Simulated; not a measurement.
# SnS (Pnma): a series of runs, part 2 of 2

The steps go on from the part before.

## 3. Band structure, BLYP

Contents of input.yaml:

```yaml
crystal:
  lattice:
    - [11.2, 0.0, 0.0]
    - [0.0, 3.987, 0.0]
    - [0.0, 0.0, 4.334]
  atoms:
    - { symbol: Sn, position: [0.8806, 0.75, 0.8802] }
    - { symbol: Sn, position: [0.6194, 0.25, 0.3802] }
    - { symbol: Sn, position: [0.3806, 0.75, 0.6198] }
    - { symbol: Sn, position: [0.1194, 0.25, 0.1198] }
    - { symbol: S, position: [0.1492, 0.75, 0.5207] }
    - { symbol: S, position: [0.3508, 0.25, 0.0207] }
    - { symbol: S, position: [0.6492, 0.75, 0.9793] }
    - { symbol: S, position: [0.8508, 0.25, 0.4793] }
hamiltonian:
  xc: blyp
  pseudopotentials: { kind: paw }
kpoints:
  mp_grid: { grid: [3, 7, 6] }
  band_path:
    path:
      - [[0.0, 0.0, 0.0], [0.0, 0.5, 0.0], [0.0, 0.5, 0.5], [0.0, 0.0, 0.5], [0.0, 0.0, 0.0], [0.5, 0.0, 0.0], [0.5, 0.5, 0.0], [0.5, 0.5, 0.5], [0.5, 0.0, 0.5], [0.5, 0.0, 0.0]]
      - [[0.0, 0.0, 0.5], [0.5, 0.0, 0.5]]
      - [[0.5, 0.5, 0.0], [0.0, 0.5, 0.0]]
      - [[0.0, 0.5, 0.5], [0.5, 0.5, 0.5]]
    npoints: 10
scf:
  occupations: { method: fermi_dirac, width: 0.05 }
  n_extra_bands: 20
output:
  forces: true
  stress: true
  eigenvalues: true
  fatbands: false
```

Potentials or basis: built-in PAW.

On the command line:

```sh
$ dft run input.yaml --threads 4 --pin off --max-ram 11264MiB --backend cpu --events-out ev --progress --plain --runs-dir out
```

Wall time 17 s (4 threads of Intel Xeon at 2.70GHz, shared host); peak memory 0.99 GiB.

The run converged. Its results:

| Quantity | Value |
| --- | --- |
| Free energy | -27792.1197 eV |
| Pressure | 6.7 GPa |
| Largest force | 0.188 eV/Å |
| Band gap on the k mesh | 1.12 eV, indirect (least direct gap 1.22 eV) |
| Band gap along the path | 0.95 eV, indirect (least direct gap 1.13 eV) |

Forces on the atoms (eV/Å):
```
Sn   0.167  0.000  0.086
Sn  -0.167  0.000  0.086
Sn   0.167  0.000 -0.086
Sn  -0.167  0.000 -0.086
S   -0.151  0.000  0.110
S    0.151  0.000  0.110
S   -0.151  0.000 -0.110
S    0.151  0.000 -0.110
```

Stress tensor (GPa, compression positive):
```
6.95 0.00 0.00
0.00 6.69 0.00
0.00 0.00 6.38
```

Levels at the corners of the path, in eV from the valence-band top:
```csv
point,band 36,band 37,band 38,band 39,band 40,band 41,band 42,band 43,band 44,band 45
Γ,-2.05,-1.83,-1.17,-0.75,-0.52,1.05,3.13,3.16,3.20,3.44
X,-1.97,-0.96,-0.96,-0.91,-0.91,1.44,1.44,1.73,1.73,2.27
S,-3.25,-2.34,-2.34,-1.40,-1.40,2.88,2.88,3.08,3.08,4.75
Y,-1.70,-0.89,-0.89,-0.09,-0.09,1.61,1.61,2.06,2.06,2.25
Γ,-2.05,-1.83,-1.17,-0.75,-0.52,1.05,3.13,3.16,3.20,3.44
Z,-2.18,-2.04,-2.04,-0.59,-0.59,2.73,2.73,2.92,2.92,4.09
U,-2.29,-1.04,-1.04,-1.04,-1.04,1.76,1.76,1.76,1.76,2.69
R,-3.76,-1.61,-1.61,-1.61,-1.61,2.79,2.79,2.79,2.79,4.60
T,-2.08,-0.70,-0.70,-0.07,-0.07,1.57,1.57,2.07,2.07,2.29
Z,-2.18,-2.04,-2.04,-0.59,-0.59,2.73,2.73,2.92,2.92,4.09
Y,-1.70,-0.89,-0.89,-0.09,-0.09,1.61,1.61,2.06,2.06,2.25
T,-2.08,-0.70,-0.70,-0.07,-0.07,1.57,1.57,2.07,2.07,2.29
U,-2.29,-1.04,-1.04,-1.04,-1.04,1.76,1.76,1.76,1.76,2.69
X,-1.97,-0.96,-0.96,-0.91,-0.91,1.44,1.44,1.73,1.73,2.27
S,-3.25,-2.34,-2.34,-1.40,-1.40,2.88,2.88,3.08,3.08,4.75
R,-3.76,-1.61,-1.61,-1.61,-1.61,2.79,2.79,2.79,2.79,4.60
```

Caveat: the k mesh misses the band edges, so the gap on the mesh is wider than the one along the path; spin-orbit coupling is left out, which moves the levels of the heavy elements; the PAW data sets come from PBE, with cores solved anew for the run's functional, which leaves a small shift of forces and pressure.

## 4. Band structure, PBE

input.yaml: that of step 3 with these lines changed.

```diff
@@ -15,3 +15,3 @@
 hamiltonian:
-  xc: blyp
+  xc: pbe
   pseudopotentials: { kind: paw }
```

Potentials or basis: built-in PAW.

On the command line:

```sh
$ dft run input.yaml --threads 4 --pin off --max-ram 11264MiB --backend cpu --events-out ev --progress --plain --runs-dir out
```

The program printed:

```text
[... 75 lines left out ...]
  k-point 2: bands = ["-13.0097", "-12.9985", "-12.9956", "-12.9886", "-12.9883", "-12.9861", "-12.9793", "-12.9761", "-12.9641", "-12.9601", "-12.9579", "-12.9568", "-12.9508", "-12.9470", "-12.9260", "-12.9201", "-12.9180", "-12.9156", "-12.9042", "-12.8982", "-5.0978", "-4.8081", "-4.3694", "-4.0346", "0.1627", "1.1034", "1.4996", "2.2354", "3.7002", "5.1034", "5.3473", "5.6683", "6.0491", "6.0910", "6.2068", "6.3813", "6.8606", "7.7224", "7.7451", "8.1737", "9.4691", "10.0902", "10.1470", "10.5239", "10.8290", "11.3204", "11.3207", "11.9619", "12.5553", "12.7384", "13.4723", "14.1958", "14.7646", "15.3907", "15.8085", "16.0381", "16.2327", "16.2688", "16.9295", "17.2388"]
  k-point 31: bands = ["-13.0145", "-13.0145", "-13.0092", "-13.0092", "-12.9770", "-12.9770", "-12.9712", "-12.9712", "-12.9611", "-12.9611", "-12.9566", "-12.9566", "-12.9374", "-12.9374", "-12.9305", "-12.9305", "-12.9072", "-12.9072", "-12.9007", "-12.9007", "-4.1011", "-4.1011", "-4.0276", "-4.0276", "1.2988", "1.2988", "1.6510", "1.6510", "3.3699", "3.3699", "3.7915", "3.7915", "4.3823", "4.3823", "4.8389", "4.8389", "6.3045", "6.3045", "6.8126", "6.8126", "10.7525", "10.7525", "11.2994", "11.2994", "12.6948", "12.6948", "12.8358", "12.8358", "14.5070", "14.5070", "14.6844", "14.6844", "14.9165", "14.9165", "15.8873", "15.8873", "17.7313", "17.7313", "18.4720", "18.4720"]
```

Wall time 18 s (4 threads of Intel Xeon at 2.70GHz, shared host); peak memory 0.99 GiB.

Results:

- Free energy: -27708.6811 eV
- Pressure: 2.3 GPa
- Largest force: 0.129 eV/Å
- Band gap on the k mesh: 0.95 eV, indirect (least direct gap 1.02 eV)
- Band gap along the path: 0.80 eV, indirect (least direct gap 0.93 eV)

Forces in eV/Å, atoms in the order of the input:
```
Sn   0.109  0.000  0.068
Sn  -0.109  0.000  0.068
Sn   0.109  0.000 -0.068
Sn  -0.109  0.000 -0.068
S   -0.103  0.000  0.071
S    0.103  0.000  0.071
S   -0.103  0.000 -0.071
S    0.103  0.000 -0.071
```

Stress tensor (GPa, compression positive):
```
2.49 0.00 0.00
0.00 2.28 0.00
0.00 0.00 2.13
```

Levels at the corners of the path, in eV from the valence-band top:
| point | band 38 | band 39 | band 40 | band 41 | band 42 | band 43 |
| --- | --- | --- | --- | --- | --- | --- |
| Γ | -1.21 | -0.82 | -0.56 | 0.92 | 2.91 | 2.95 |
| X | -1.04 | -0.95 | -0.95 | 1.25 | 1.25 | 1.65 |
| S | -2.43 | -1.49 | -1.49 | 2.79 | 2.79 | 2.97 |
| Y | -0.99 | -0.11 | -0.11 | 1.49 | 1.49 | 1.97 |
| Γ | -1.21 | -0.82 | -0.56 | 0.92 | 2.91 | 2.95 |
| Z | -2.15 | -0.65 | -0.65 | 2.63 | 2.63 | 2.69 |
| U | -1.11 | -1.11 | -1.11 | 1.63 | 1.63 | 1.63 |
| R | -1.68 | -1.68 | -1.68 | 2.62 | 2.62 | 2.62 |
| T | -0.79 | -0.07 | -0.07 | 1.44 | 1.44 | 1.92 |
| Z | -2.15 | -0.65 | -0.65 | 2.63 | 2.63 | 2.69 |
| Y | -0.99 | -0.11 | -0.11 | 1.49 | 1.49 | 1.97 |
| T | -0.79 | -0.07 | -0.07 | 1.44 | 1.44 | 1.92 |
| U | -1.11 | -1.11 | -1.11 | 1.63 | 1.63 | 1.63 |
| X | -1.04 | -0.95 | -0.95 | 1.25 | 1.25 | 1.65 |
| S | -2.43 | -1.49 | -1.49 | 2.79 | 2.79 | 2.97 |
| R | -1.68 | -1.68 | -1.68 | 2.62 | 2.62 | 2.62 |

Caveat: the k mesh misses the band edges, so the gap on the mesh is wider than the one along the path; spin-orbit coupling is left out, which moves the levels of the heavy elements.

## 5. The runs side by side

| level | cutoff (eV) | gap on the mesh (eV) | pressure (GPa) | largest force (eV/Å) |
| --- | --- | --- | --- | --- |
| r2SCAN | 500 | 1.12 | 1.1 | 0.10 |
| BLYP | 420 | 1.12 | 6.7 | 0.19 |
| PBE | 420 | 0.95 | 2.3 | 0.13 |

Alike in all rows: task band structure; potentials or basis built-in PAW; no spin polarisation; cell as given; k mesh 3 × 7 × 6; smearing fermi-dirac 0.05 eV.

On the cell as given the gap runs from 0.80 eV (PBE) to 0.99 eV (r2SCAN). The pressure there spans 1.1 GPa (r2SCAN) to 6.7 GPa (BLYP); a positive pressure means that this level wants a larger cell, a negative one a smaller.

Caveats: the k mesh misses the band edges, so the gap on the mesh is wider than the one along the path; spin-orbit coupling is left out, which moves the levels of the heavy elements; the PAW data sets come from PBE, with cores solved anew for the run's functional, which leaves a small shift of forces and pressure (some runs).

Absolute energies hang on the potentials; compare differences alone.

## 6. Against experiment

Step 2. Measured gap of SnS: 1.09 eV (indirect; 300 K; “Linear dichroism of the optical properties of SnS and SnSe van der Waals crystals”, 2024, arxiv:2409.17412). This calculation gives 0.99 eV (-0.10 eV). 2 values of this kind are on record (1.09 to 1.16 eV); this one was drawn at random. Spin-orbit coupling on Sn is left out. The value is that of r2SCAN, without temperature or zero-point motion.

Step 3. Against the measured gap of SnS, 1.09 eV (indirect; 300 K; “Linear dichroism of the optical properties of SnS and SnSe van der Waals crystals”, 2024, arxiv:2409.17412), the calculated 0.95 eV is off by -0.14 eV. 2 values of this kind are on record (1.09 to 1.16 eV); this one was drawn at random. Spin-orbit coupling on Sn is left out. The value is that of BLYP, without temperature or zero-point motion. Semilocal functionals fall short of measured gaps as a rule.

Step 4. A measured gap of SnS is 1.16 eV (indirect; 20 K; “Linear dichroism of the optical properties of SnS and SnSe van der Waals crystals”, 2024, arxiv:2409.17412); the calculated 0.80 eV misses it by -0.36 eV. 2 values of this kind are on record (1.09 to 1.16 eV); this one was drawn at random. Spin-orbit coupling on Sn is left out. The value is that of PBE, without temperature or zero-point motion. Semilocal functionals fall short of measured gaps as a rule.
